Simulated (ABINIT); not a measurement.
# HgS (Fm-3m) in ABINIT: settings compared

Aim: see how the results for HgS move with the level of theory and the settings. Levels: LDA, BP86, SOGGA, PBE. Tasks: equation of state, band structure.

All numbers are computed with ABINIT 10.8.3 (patched build); they aren't measurements. Logs are shortened: lines on timing, memory, paths and dates and some standing lists are left out, and cuts for length are marked. The log counts tension as positive stress, the text compression.

## (1) Starting point

Symmetry: Fm-3m, No. 225, cubic system. The conventional cell has a = 5.582 Å, b = 5.582 Å, c = 5.582 Å, α = 90.00°, β = 90.00°, γ = 90.00°. Around Hg (site symmetry m-3m) lie 6 S at 2.79 Å. S (site symmetry m-3m) is surrounded by 6 Hg at 2.79 Å.

Measurements of this composition are mostly on another form, of space group No. 152.

## (2) Equation of state, LDA

Input file run.abi:

```
# Datasets: one volume each
ndtset 7
getwfk -1
scalecart1 3*0.9795861087
scalecart2 3*0.9864848297
scalecart3 3*0.9932883884
scalecart4 3*1.0000000000
scalecart5 3*1.0066227096
scalecart6 3*1.0131594038
scalecart7 3*1.0196128224

# Pseudopotentials
pp_dirpath "./"
pseudos "Hg.LDA_PW-JTH.xml, S.LDA_PW-JTH.xml"

# Structure
acell 3*1.0 Angstrom
rprim
     0.0000000000     2.7907650000     2.7907650000
     2.7907650000     0.0000000000     2.7907650000
     2.7907650000     2.7907650000     0.0000000000
ntypat 2
znucl 80 16
natom 2
typat 1 2
xred
     0.0000000000     0.0000000000     0.0000000000
     0.5000000000     0.5000000000     0.5000000000

# Plane-wave basis
ecut 707.496042 eV
pawecutdg 48.0

# k points
kptopt 1
ngkpt 8 8 8
nshiftk 1
shiftk 0.0 0.0 0.0

# Exchange and correlation
ixc 7

# Bands and occupations
nband 13
occopt 3
tsmear 0.00183747

# SCF cycle
nstep 100
tolvrs 1.0e-9

# Output
iomode 3
prtwf 1
prtden 0
prteig 0
prtebands 0
enunit 2
```

Potentials or basis: JTH PAW LDA v2.0.

The run is started by

```sh
> abinit run.abi > log 2>&1
```

run.abo:

```text
.Version 10.8.3 of ABINIT
 DATASET    1 : space group Fm -3 m (#225); Bravais cF (face-center cubic)
================================================================================
 Values of the parameters that define the memory need for DATASET  1.
     intxc =       0    ionmov =       0      iscf =      17    lmnmax =      18
     lnmax =       6     mgfft =      36  mpssoang =       3    mqgrid =    3001
     natom =       2  nloc_mem =       2    nspden =       1   nspinor =       1
    nsppol =       1      nsym =      48    n1xccc =       1    ntypat =       2
    occopt =       3   xclevel =       1
       mpw =        1768          nfft =       46656          nkpt =          29
 PAW method is used; the additional fine FFT grid is defined by:
   mgfftf=        48    nfftf =    110592
================================================================================
================================================================================
[... 71 lines left out ...]
 DATASET    7 : space group Fm -3 m (#225); Bravais cF (face-center cubic)
================================================================================
 Values of the parameters that define the memory need for DATASET  7.
     intxc =       0    ionmov =       0      iscf =      17    lmnmax =      18
     lnmax =       6     mgfft =      36  mpssoang =       3    mqgrid =    3001
     natom =       2  nloc_mem =       2    nspden =       1   nspinor =       1
    nsppol =       1      nsym =      48    n1xccc =       1    ntypat =       2
    occopt =       3   xclevel =       1
       mpw =        1996          nfft =       46656          nkpt =          29
 PAW method is used; the additional fine FFT grid is defined by:
   mgfftf=        48    nfftf =    110592
================================================================================
================================================================================

--------------------------------------------------------------------------------
------------- Echo of variables that govern the present computation ------------
--------------------------------------------------------------------------------
 -outvars: echo values of preprocessed input variables --------
            acell      1.8897261259E+00  1.8897261259E+00  1.8897261259E+00 Bohr
              amu      2.00590000E+02  3.20660000E+01
             ecut      2.60000000E+01 Hartree
           enunit           2
           getwfk          -1
              ixc           7
           jdtset        1    2    3    4    5    6    7
         kptrlatt        8    0    0      0    8    0      0    0    8
          kptrlen1     5.84480111E+01
          kptrlen2     5.88596304E+01
          kptrlen3     5.92655717E+01
          kptrlen4     5.96660269E+01
          kptrlen5     6.00611777E+01
          kptrlen6     6.04511963E+01
          kptrlen7     6.08362461E+01
            natom           2
            nband          13
           ndtset           7
            ngfft          36      36      36
          ngfftdg          48      48      48
             nkpt          29
            nstep         100
             nsym          48
           ntypat           2
           occopt           3
        pawecutdg      4.80000000E+01 Hartree
           prtden           0
        prtebands           0
           prteig           0
            rprim1     0.0000000000E+00  2.7337946266E+00  2.7337946266E+00
                       2.7337946266E+00  0.0000000000E+00  2.7337946266E+00
                       2.7337946266E+00  2.7337946266E+00  0.0000000000E+00
            rprim2     0.0000000000E+00  2.7530473358E+00  2.7530473358E+00
                       2.7530473358E+00  0.0000000000E+00  2.7530473358E+00
                       2.7530473358E+00  2.7530473358E+00  0.0000000000E+00
            rprim3     0.0000000000E+00  2.7720344693E+00  2.7720344693E+00
                       2.7720344693E+00  0.0000000000E+00  2.7720344693E+00
                       2.7720344693E+00  2.7720344693E+00  0.0000000000E+00
            rprim4     0.0000000000E+00  2.7907650000E+00  2.7907650000E+00
                       2.7907650000E+00  0.0000000000E+00  2.7907650000E+00
                       2.7907650000E+00  2.7907650000E+00  0.0000000000E+00
            rprim5     0.0000000000E+00  2.8092474262E+00  2.8092474262E+00
                       2.8092474262E+00  0.0000000000E+00  2.8092474262E+00
                       2.8092474262E+00  2.8092474262E+00  0.0000000000E+00
            rprim6     0.0000000000E+00  2.8274898035E+00  2.8274898035E+00
                       2.8274898035E+00  0.0000000000E+00  2.8274898035E+00
                       2.8274898035E+00  2.8274898035E+00  0.0000000000E+00
            rprim7     0.0000000000E+00  2.8454997783E+00  2.8454997783E+00
                       2.8454997783E+00  0.0000000000E+00  2.8454997783E+00
                       2.8454997783E+00  2.8454997783E+00  0.0000000000E+00
          spgroup         225
           tolvrs      1.00000000E-09
           tsmear      1.83747000E-03 Hartree
            typat      1  2
           useylm           1
           xangst1     0.0000000000E+00  0.0000000000E+00  0.0000000000E+00
                       2.7337946266E+00  2.7337946266E+00  2.7337946266E+00
           xangst2     0.0000000000E+00  0.0000000000E+00  0.0000000000E+00
                       2.7530473358E+00  2.7530473358E+00  2.7530473358E+00
           xangst3     0.0000000000E+00  0.0000000000E+00  0.0000000000E+00
                       2.7720344693E+00  2.7720344693E+00  2.7720344693E+00
           xangst4     0.0000000000E+00  0.0000000000E+00  0.0000000000E+00
                       2.7907650000E+00  2.7907650000E+00  2.7907650000E+00
           xangst5     0.0000000000E+00  0.0000000000E+00  0.0000000000E+00
                       2.8092474262E+00  2.8092474262E+00  2.8092474262E+00
           xangst6     0.0000000000E+00  0.0000000000E+00  0.0000000000E+00
                       2.8274898035E+00  2.8274898035E+00  2.8274898035E+00
           xangst7     0.0000000000E+00  0.0000000000E+00  0.0000000000E+00
                       2.8454997783E+00  2.8454997783E+00  2.8454997783E+00
            xcart1     0.0000000000E+00  0.0000000000E+00  0.0000000000E+00
                       5.1661231288E+00  5.1661231288E+00  5.1661231288E+00
            xcart2     0.0000000000E+00  0.0000000000E+00  0.0000000000E+00
                       5.2025054762E+00  5.2025054762E+00  5.2025054762E+00
            xcart3     0.0000000000E+00  0.0000000000E+00  0.0000000000E+00
                       5.2383859585E+00  5.2383859585E+00  5.2383859585E+00
            xcart4     0.0000000000E+00  0.0000000000E+00  0.0000000000E+00
                       5.2737815318E+00  5.2737815318E+00  5.2737815318E+00
            xcart5     0.0000000000E+00  0.0000000000E+00  0.0000000000E+00
                       5.3087082553E+00  5.3087082553E+00  5.3087082553E+00
            xcart6     0.0000000000E+00  0.0000000000E+00  0.0000000000E+00
                       5.3431813525E+00  5.3431813525E+00  5.3431813525E+00
            xcart7     0.0000000000E+00  0.0000000000E+00  0.0000000000E+00
                       5.3772152723E+00  5.3772152723E+00  5.3772152723E+00
             xred      0.0000000000E+00  0.0000000000E+00  0.0000000000E+00
                       5.0000000000E-01  5.0000000000E-01  5.0000000000E-01
            znucl       80.00000   16.00000

================================================================================

 chkinp: Checking input parameters for consistency, jdtset=   1.

 chkinp: Checking input parameters for consistency, jdtset=   2.

 chkinp: Checking input parameters for consistency, jdtset=   3.

 chkinp: Checking input parameters for consistency, jdtset=   4.
[... 31 lines left out ...]
 getcut: wavevector=  0.0000  0.0000  0.0000  ngfft=  36  36  36
         ecut(hartree)=     26.000   => boxcut(ratio)=   2.14670

 Fine grid specifications (used for densities):

 getcut: wavevector=  0.0000  0.0000  0.0000  ngfft=  48  48  48
         ecut(hartree)=     48.000   => boxcut(ratio)=   2.10657

--- Pseudopotential description ------------------------------------------------
- pspini: atom type   1  psp file is ./Hg.LDA_PW-JTH.xml
 Pseudopotential format is: paw10
 basis_size (lnmax)=  6 (lmn_size= 18), orbitals=   0   0   1   1   2   2
 Spheres core radius: rc_sph= 2.40020299
 Shapefunction is SIN type: shapef(r)=[sin(pi*r/rshp)/(pi*r/rshp)]**2
 Radius for shape functions =  2.25617906
 Compensation charge density is not taken into account in XC energy/potential

- pspini: atom type   2  psp file is ./S.LDA_PW-JTH.xml
 Pseudopotential format is: paw10
 basis_size (lnmax)=  4 (lmn_size=  8), orbitals=   0   0   1   1
 Spheres core radius: rc_sph= 1.90380259
 Shapefunction is SIN type: shapef(r)=[sin(pi*r/rshp)/(pi*r/rshp)]**2
 Radius for shape functions =  1.40128485
 Compensation charge density is not taken into account in XC energy/potential

   8.00075118E+02                                ecore*ucvol(ha*bohr**3)
--------------------------------------------------------------------------------

[... 7 lines left out ...]

     iter   Etot(hartree)      deltaE(h)  residm     nres2
 ETOT  1  -52.623641699059    -5.262E+01 2.157E-01 1.512E+01
 ETOT  2  -52.817711767599    -1.941E-01 1.614E-02 1.785E+01
 ETOT  3  -52.769485957345     4.823E-02 6.460E-03 6.949E+00
 ETOT  4  -52.757171909077     1.231E-02 2.567E-03 1.789E-01
 ETOT  5  -52.762215956675    -5.044E-03 5.769E-04 7.378E-01
 ETOT  6  -52.762222998721    -7.042E-06 3.291E-04 4.825E-01
 ETOT  7  -52.761559554939     6.634E-04 9.857E-05 3.631E-03
 ETOT  8  -52.761848280959    -2.887E-04 1.029E-04 6.948E-02
 ETOT  9  -52.761843645290     4.636E-06 3.014E-05 6.023E-02
 ETOT 10  -52.761724443225     1.192E-04 1.394E-05 1.161E-03
 ETOT 11  -52.761740071726    -1.563E-05 6.774E-06 7.080E-05
[... 1304 lines left out ...]
 Cartesian components of stress tensor (hartree/bohr^3)
  sigma(1 1)=  3.25614008E-04  sigma(3 2)=  0.00000000E+00
  sigma(2 2)=  3.25614008E-04  sigma(3 1)=  0.00000000E+00
  sigma(3 3)=  3.25614008E-04  sigma(2 1)=  0.00000000E+00

-Cartesian components of stress tensor (GPa)         [Pressure= -9.5799E+00 GPa]
- sigma(1 1)=  9.57989485E+00  sigma(3 2)=  0.00000000E+00
- sigma(2 2)=  9.57989485E+00  sigma(3 1)=  0.00000000E+00
- sigma(3 3)=  9.57989485E+00  sigma(2 1)=  0.00000000E+00

== END DATASET(S) ==============================================================
================================================================================

 -outvars: echo values of variables after computation  --------
            acell      1.8897261259E+00  1.8897261259E+00  1.8897261259E+00 Bohr
           etotal1    -5.2761740626E+01
           etotal2    -5.2760986878E+01
           etotal3    -5.2759950591E+01
           etotal4    -5.2758669424E+01
           etotal5    -5.2757176925E+01
           etotal6    -5.2755500759E+01
           etotal7    -5.2753663947E+01
            fcart1    -0.0000000000E+00 -0.0000000000E+00 -0.0000000000E+00
                      -0.0000000000E+00 -0.0000000000E+00 -0.0000000000E+00
            fcart2    -0.0000000000E+00 -0.0000000000E+00 -0.0000000000E+00
                      -0.0000000000E+00 -0.0000000000E+00 -0.0000000000E+00
            fcart3    -0.0000000000E+00 -0.0000000000E+00 -0.0000000000E+00
                      -0.0000000000E+00 -0.0000000000E+00 -0.0000000000E+00
            fcart4    -0.0000000000E+00 -0.0000000000E+00 -0.0000000000E+00
                      -0.0000000000E+00 -0.0000000000E+00 -0.0000000000E+00
            fcart5    -0.0000000000E+00 -0.0000000000E+00 -0.0000000000E+00
                      -0.0000000000E+00 -0.0000000000E+00 -0.0000000000E+00
            fcart6    -0.0000000000E+00 -0.0000000000E+00 -0.0000000000E+00
                      -0.0000000000E+00 -0.0000000000E+00 -0.0000000000E+00
            fcart7    -0.0000000000E+00 -0.0000000000E+00 -0.0000000000E+00
                      -0.0000000000E+00 -0.0000000000E+00 -0.0000000000E+00
            rprim1     0.0000000000E+00  2.7337946266E+00  2.7337946266E+00
[... 30 lines left out ...]
           strten6     3.0023027626E-04  3.0023027626E-04  3.0023027626E-04
                       0.0000000000E+00  0.0000000000E+00  0.0000000000E+00
           strten7     3.2561400782E-04  3.2561400782E-04  3.2561400782E-04
                       0.0000000000E+00  0.0000000000E+00  0.0000000000E+00
           xangst1     0.0000000000E+00  0.0000000000E+00  0.0000000000E+00
                       2.7337946266E+00  2.7337946266E+00  2.7337946266E+00
           xangst2     0.0000000000E+00  0.0000000000E+00  0.0000000000E+00
                       2.7530473358E+00  2.7530473358E+00  2.7530473358E+00
           xangst3     0.0000000000E+00  0.0000000000E+00  0.0000000000E+00
                       2.7720344693E+00  2.7720344693E+00  2.7720344693E+00
           xangst4     0.0000000000E+00  0.0000000000E+00  0.0000000000E+00
                       2.7907650000E+00  2.7907650000E+00  2.7907650000E+00
           xangst5     0.0000000000E+00  0.0000000000E+00  0.0000000000E+00
                       2.8092474262E+00  2.8092474262E+00  2.8092474262E+00
           xangst6     0.0000000000E+00  0.0000000000E+00  0.0000000000E+00
                       2.8274898035E+00  2.8274898035E+00  2.8274898035E+00
           xangst7     0.0000000000E+00  0.0000000000E+00  0.0000000000E+00
                       2.8454997783E+00  2.8454997783E+00  2.8454997783E+00
             xred      0.0000000000E+00  0.0000000000E+00  0.0000000000E+00
                       5.0000000000E-01  5.0000000000E-01  5.0000000000E-01
 Calculation completed.
```

Wall time 5.1 min (1 thread of Arm Neoverse N1, shared host); peak memory 0.15 GiB.

What came out:

```yaml
Equilibrium_volume: "19.71 Å³/atom (rough: see the caveat)"
Bulk_modulus: 92 GPa (rough)
```

Energy against volume, from the lowest point:
| volume (Å³/atom) | energy (meV/atom) |
| --- | --- |
| 20.431 | 0.00 |
| 20.866 | 10.26 |
| 21.301 | 24.35 |
| 21.736 | 41.79 |
| 22.170 | 62.09 |
| 22.605 | 84.90 |
| 23.040 | 109.89 |

Caveat: pressures at fixed basis lie under the slope of the energies; the minimum lies near or beyond the end of the volumes run.

(Continued in part 2 of 3.)
